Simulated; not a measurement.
**LiTiO2, one structure, two calculations**

Cell: a computed structure from the Materials Project (it need not be an observed phase), atoms as given.

Space group Fd-3m:1 (No. 227); a = 8.2980 Å.

| site | Wyckoff | site symmetry | x | y | z |
| --- | --- | --- | --- | --- | --- |
| Li | 16c | .-3m | 0.6250 | 0.3750 | 0.8750 |
| Ti | 16d | .-3m | 0.3750 | 0.3750 | 0.6250 |
| O | 32e | .3m | 0.6288 | 0.3712 | 0.1288 |

One atom of each set is listed; the run and its k-mesh use a cell of 16 atoms with edges of 5.87, 5.87, 5.87 Å.

First run. Computed with an electronic-structure code: DFT, PBE, plane waves and PAW, scalar-relativistic, collinear spin, 420 eV cutoff, Γ-centred 5×5×5 k-points, Fermi–Dirac smearing 0.02 eV. Start moments as typed (μB): 1 on each Ti, none on the rest.

| site | V_zz (10²¹ V/m²) | η |
| --- | --- | --- |
| Li | -0.056 | 0.00 |
| Ti | 1.96 | 0.00 |
| O | -0.070 | 0.00 |

Second run. The same atoms and settings, except that the mesh is 7×7×7 and the Fermi–Dirac smearing is 0.05 eV.

(1) Given the first result, estimate the second.

## Answers

(1) 

| site | V_zz | η | change of V_zz |
| --- | --- | --- | --- |
| Li | -0.057 | 0.00 | 0.00 |
| Ti | 1.75 | 0.00 | -0.21 |
| O | -0.20 | 0.00 | -0.13 |

The largest change of V_zz is on Ti, from 1.96 to 1.75.

Semilocal functionals can leave a metal where correlation in the d or f shell opens a gap in the real compound, and that would change the values at and beside Ti. With these PAW files V_zz is typically within 2 to 3 % of all-electron values, but misses above 10 % occur on Li. The start moments die out, and the run ends without spin.

Run times: of two timed runs behind this (inputs of 16 atoms), the shorter took 38 s of wall time and the longer 70 s, on one thread of Arm Neoverse V1. Launch command: `dft run input.yaml --threads 1 --pin off --max-ram 2560MiB --backend cpu --events-out ev --progress --plain --runs-dir out`. The hosts were shared, and the program was a development build.
